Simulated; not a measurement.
# Equation of state of BaAu2 from a dense series

```xyz
3
Lattice="4.8040 0.0000 0.0000 -2.4020 4.1604 0.0000 0.0000 0.0000 4.1190" Properties=species:S:1:pos:R:3 pbc="T T T"
Ba    0.0000    0.0000    0.0000
Au    0.0000    2.7736    2.0595
Au    2.4020    1.3868    2.0595
```

Atoms are numbered in the order listed.

Conventional cell: a = 4.804 Å, b = 4.804 Å, c = 4.119 Å, α = 90.00°, β = 90.00°, γ = 120.00°. Ba (atom 1) has 12 Au at 3.45 Å as nearest neighbours. Around Au (atom 2) lie 3 Au at 2.77 Å.

The cell is COD entry 1510358, as deposited and not checked against the literature; nothing was relaxed.

Spin–orbit coupling is left out, though it moves levels of the heavy atoms by tenths of an eV or more.

These are results of DFT, PBEsol, all-electron LAPW, scalar-relativistic, not measurements.

The runs use a Γ-centred 9×9×9 k mesh, Fermi–Dirac smearing of 0.03 eV, basis error target 1 meV/atom, no spin polarisation.

The cell is scaled evenly. Fractional coordinates are held (clamped ions).

```json
{"V (Å³/atom)": "26.344", "P (GPa)": "1.91"}
{"V (Å³/atom)": "26.893", "P (GPa)": "0.54"}
{"V (Å³/atom)": "27.167", "P (GPa)": "-0.09"}
{"V (Å³/atom)": "27.441", "P (GPa)": "-0.68"}
{"V (Å³/atom)": "27.716", "P (GPa)": "-1.24"}
{"V (Å³/atom)": "27.990", "P (GPa)": "-1.76"}
{"V (Å³/atom)": "28.539", "P (GPa)": "-2.70"}
{"V (Å³/atom)": "29.088", "P (GPa)": "-3.54"}
```

Q: Fit a third-order Birch–Murnaghan curve to the pressures.

A: P = (3B0/2)(y^(7/2) − y^(5/2))[1 + (3/4)(B0′ − 4)(y − 1)] with y = (V0/V)^(2/3) fits within 0.01 GPa for V0 = 27.126 Å³/atom, B0 = 60.7 GPa and B0′ = 5.15.

Q: Predict the pressure at the withheld volume, 25.795 Å³/atom.

A: There y = 1.0341, so the fit gives 3.47 GPa; the run gave 3.47 GPa.

Run times: 9 timed runs behind this (inputs of 3 atoms) needed 64 s to 3.5 min of wall time each (median 1.8 min), on one thread of Arm Neoverse V1 or Intel Xeon Platinum 8488C (Sapphire Rapids). Launch command: `dft run input.yaml --threads 1 --pin off --max-ram 4096MiB --backend cpu --events-out ev --progress --plain --runs-dir out`. The hosts were shared, so the times are rough. The program was a development build.
